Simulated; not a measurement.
Calculated with an electronic-structure code: Sr2ZnN2, settings compared

The command:

```bash
dft run input.yaml --threads 1 --pin off --max-ram 2560MiB --backend cpu --events-out ev --progress --plain --runs-dir out
```

input.yaml:

```yaml
crystal:
  lattice:
    - [0.0, 3.880787, 0.0]
    - [3.880787, 0.0, 0.0]
    - [1.940393, 1.940393, -6.507724]
  atoms:
    - { symbol: Sr, position: [0.3409, 0.3409, 0.3182] }
    - { symbol: Sr, position: [0.6591, 0.6591, 0.6818] }
    - { symbol: Zn, position: [0.0, 0.0, 0.0] }
    - { symbol: "N", position: [0.1449, 0.1449, 0.7102] }
    - { symbol: "N", position: [0.8551, 0.8551, 0.2898] }
  symmetry: { tolerance: 0.0003 }
kpoints:
  mp_grid: { grid: [5, 5, 5], shift: [0, 0, 0] }
magnetization:
  spin_polarized: false
scf:
  occupations: { method: fermi_dirac, width: 0.0122 }
hamiltonian:
  pseudopotentials: { kind: paw }
  xc: r2scan
basis:
  ecutwfc: 500
output:
  forces: true
  stress: true
  eigenvalues: true
relax:
  max_steps: 40
  cell: {}
```

Origin of the cell: a database entry, scaled a little.

Output of this run (shortened):

```
Pseudopotentials: kind: paw
Pseudopotential: Sr, paw, valence charge 10, recommended cutoff 500 eV (meta_gga), Sr.paw
Pseudopotential: Zn, paw, valence charge 12, recommended cutoff 500 eV (meta_gga), Zn.paw
Pseudopotential: N, paw, valence charge 5, recommended cutoff 500 eV (meta_gga), N.paw
Functional definition: r2SCAN
  exchange = r2scan_x(k0 = k0, k1 = k1, a1 = a1)
  correlation = r2scan_c
Crystal: 5 atoms, lattice volume = 98.010 Å³
Basis set: ecut = 500 eV, 2471 PW (Γ), exchange–correlation on 120×120×216 points (64 copies of the dense FFT grid, shifted against one another)
Bands: 26, of which v1, the nominal top of the filled ones, is band 21 counted from 1 (20 counted from 0)
Symmetry: 16 space group operations
[… 11 lines left out …]
Initial density: superposition of atomic densities (neutral atoms: chi_scale 0, normalization atom), corrected by the library's trained network
Functional: x = r2scan, c = r2scan; τ floored in thin density (d = 2e-4 eV/Å³)
SCF iter   1: F=—  HF=-11208.963539 eV  Δρ=1.10e-2  dr2=9.91e-2  dr2_τ=1.19e-1
SCF iter   2: F=—  HF=-11209.082757 eV  Δρ=4.09e-3  dr2=9.27e-3  dr2_τ=1.17e-3  defer=18
SCF iter   3: F=—  HF=-11209.079755 eV  Δρ=2.86e-3  dr2=5.22e-3  dr2_τ=2.47e-4  defer=18
SCF iter   4: F=—  HF=-11209.079216 eV  Δρ=1.07e-3  dr2=2.01e-3  dr2_τ=1.40e-4  defer=18
SCF iter   5: F=—  HF=-11209.078846 eV  Δρ=2.90e-4  dr2=7.91e-5  dr2_τ=8.50e-6  defer=18
SCF iter   6: F=—  HF=-11209.078872 eV  Δρ=1.25e-4  dr2=2.65e-5  dr2_τ=1.97e-6  defer=18
SCF iter   7: F=—  HF=-11209.078870 eV  Δρ=3.09e-5  dr2=1.10e-6  dr2_τ=5.87e-8  defer=18
SCF iter   8: F=-11209.078870 eV  HF=-11209.078870 eV  Δρ=6.72e-6  dr2=5.72e-8  dr2_τ=6.10e-9
relax step   1: F+E_penalty+E_count = -11209.078870 eV  Δ(F+E_penalty+E_count) = +0.000e0 eV  max|allowed force component| = 9.577e-1 eV/Å  Δτ_max = 0.0000 Å  P = -3.249 GPa  Ω = 98.010 Å³  ( […]
relax step   2: F+E_penalty+E_count = -11209.110556 eV  Δ(F+E_penalty+E_count) = -3.169e-2 eV  max|allowed force component| = 6.628e-1 eV/Å  Δτ_max = 0.0237 Å  P = +0.994 GPa  Ω = 92.882 Å³ […]
relax step   3: F+E_penalty+E_count = -11209.146083 eV  Δ(F+E_penalty+E_count) = -3.553e-2 eV  max|allowed force component| = 3.783e-1 eV/Å  Δτ_max = 0.0549 Å  P = +0.385 GPa  Ω = 93.699 Å³ […]
relax step   4: F+E_penalty+E_count = -11209.157507 eV  Δ(F+E_penalty+E_count) = -1.142e-2 eV  max|allowed force component| = 5.797e-2 eV/Å  Δτ_max = 0.0301 Å  P = -0.399 GPa  Ω = 95.493 Å³ […]
relax step   5: F+E_penalty+E_count = -11209.159031 eV  Δ(F+E_penalty+E_count) = -1.525e-3 eV  max|allowed force component| = 2.727e-3 eV/Å  Δτ_max = 0.0065 Å  P = +0.004 GPa  Ω = 94.837 Å³ […]
relax step   6: F+E_penalty+E_count = -11209.159040 eV  Δ(F+E_penalty+E_count) = -8.506e-6 eV  max|allowed force component| = 2.380e-3 eV/Å  Δτ_max = 0.0002 Å  P = +0.002 GPa  Ω = 94.830 Å³ […]
relax step   7: F+E_penalty+E_count = -11209.158403 eV  Δ(F+E_penalty+E_count) = +6.368e-4 eV  max|allowed force component| = 2.268e-3 eV/Å  Δτ_max = 0.0000 Å  P = +0.000 GPa  Ω = 94.830 Å³  stress off target by 2.00e-2 GPa […]
SCF 7 converged in 6 iterations: F = -11209.158403 eV  dr2 = 4.59e-11
basis re-selected at this cell: Δ(F+E_penalty+E_count) = +6.368e-4 eV, ΔP = -0.002 GPa vs the last step (what re-selecting the basis moved, of the pressure what is left beyond the Pulay corre […]
SCF converged after 6 iterations
Free energy (F): -11209.158403 eV
Harris-Foulkes:  -11209.158403 eV  (|F-HF|=1.46e-11)
Internal energy: -11209.158403 eV  (E = F + TS)
E sigma→0 (E₀):  -11209.158403 eV
Fermi energy:    8.675186 eV
--- Per-component energies (eV) ---
  E_band       = -144.699479
  E_kinetic    = 881.723974
  E_local      = -3517.983772  (includes V_loc(G=0)·N_el)
  E_nonlocal   = 1103.313903
  E_hartree    = 1227.670148
  E_xc         = -573.152347
  E_vxc        = -582.538792  (∫ρ·V_xc dr)
  E_paw        = -7529.466624  (= ΣΔE_a)
  E_vpaw       = -516.844848  (= ΣTr[D̂ρ^β])
  E_aug_tail   = -0.000011  (compensation charges beyond the density's cutoff)
  E_vtau       = 32.290064  (kinetic-family band-sum trace: ∫τ·v_τ [+ j·A + Jᵃ·Aᵃ] dr)
  E_ewald      = -2800.729854
  E_core_change = -0.533821  (= ΣΔE_core)
  E_smearing   = -0.000000  (= −TS)
  Σ components = -11209.158403   (vs F -11209.158403, Δ=0.00e0)
--- Forces (eV/Å), atoms counted from 1 ---
  atom   1  Sr     0.000000     0.000000     0.001930
  atom   2  Sr    -0.000000    -0.000000    -0.001930
  atom   3  Zn    -0.000000    -0.000000     0.000000
  atom   4  N     -0.000000    -0.000000    -0.002268
  atom   5  N      0.000000     0.000000     0.002268
  max |Σ_I F_I| component: 8.67e-19 eV/Å
--- Stress (GPa, compression-positive) ---
       -0.009714       0.000000       0.000000
        0.000000      -0.009714       0.000000
        0.000000       0.000000       0.020041
  P = ⅓ Tr σ = 0.0002 GPa (0.002 kbar)
--- Relaxed structure (6 steps of the walk, 6 accepted, 1 SCFs on fresh bases) ---
  F+E_penalty+E_count = -11209.158403 eV   max|allowed force component| = 2.268e-3 eV/Å   (the final SCF, on the basis selected at the relaxed cell)
  cell:  # Å, volume = 94.8295 Å³
    - [-2.842e-15, 3.853914, -1.480e-7]
    - [3.853914, -2.842e-15, -1.480e-7]
    - [1.926957, 1.926957, -6.384685]
  atoms:
    - { symbol: Sr, position: [0.341485, 0.341485, 0.317031] }
    - { symbol: Sr, position: [0.658515, 0.658515, 0.682969] }
    - { symbol: Zn, position: [0.0, 0.0, 0.0] }
    - { symbol: N, position: [0.142517, 0.142517, 0.714967] }
    - { symbol: N, position: [0.857483, 0.857483, 0.285033] }
```

The same input was run again with these changes:

1. `scf.mixing.preconditioner` default → local_kerker; `kpoints.mp_grid.grid` [5, 5, 5] → [6, 6, 6]; `scf.eigensolver.kind` default → davidson
2. `scf.algorithm` default → density_mixing; `hamiltonian.xc` r2scan → revpbe; `scf.initial_density.chi_scale` default → 0.0
3. `scf.occupations.method` fermi_dirac → tetrahedron_uncorrected; `scf.occupations.width` 0.0122 → default
4. `kpoints.mp_grid.grid` [5, 5, 5] → [3, 3, 3]; `relax.f_tol` default → 0.02; `relax.max_displacement` default → 0.3

```tsv
run	end	SCF iterations	volume (Å³/atom)	max force component (eV/Å)	moment (μB)	ΔE(σ→0) (meV/atom)
base	converged	48	18.97	0.002	–	0
1	converged	47	18.97	0.002	–	-0.21
2	converged	47	19.83	0.002	–	–
3	converged	48	18.97	0.002	–	0.00
4	converged	43	18.98	0.005	–	6.53
```

Energies are compared only where functional, datasets, charge and starting cell are the same.

Not properties of the system: run 4 (too coarse or loose: `kpoints.mp_grid.grid` = [3, 3, 3]).

Caveats of the base run: the relaxation held the start's symmetry, so the end may be a saddle point.

Run 2: forces of this functional can be a tenth off on datasets made under PBE.
Run 3: forces and stress under tetrahedra may miss the slope of the energy.

The base run took 53 s on 1 thread of Intel(R) Xeon(R) Platinum 8488C (Sapphire Rapids), on a shared host, peak memory 0.66 GiB, from the program's own first density.
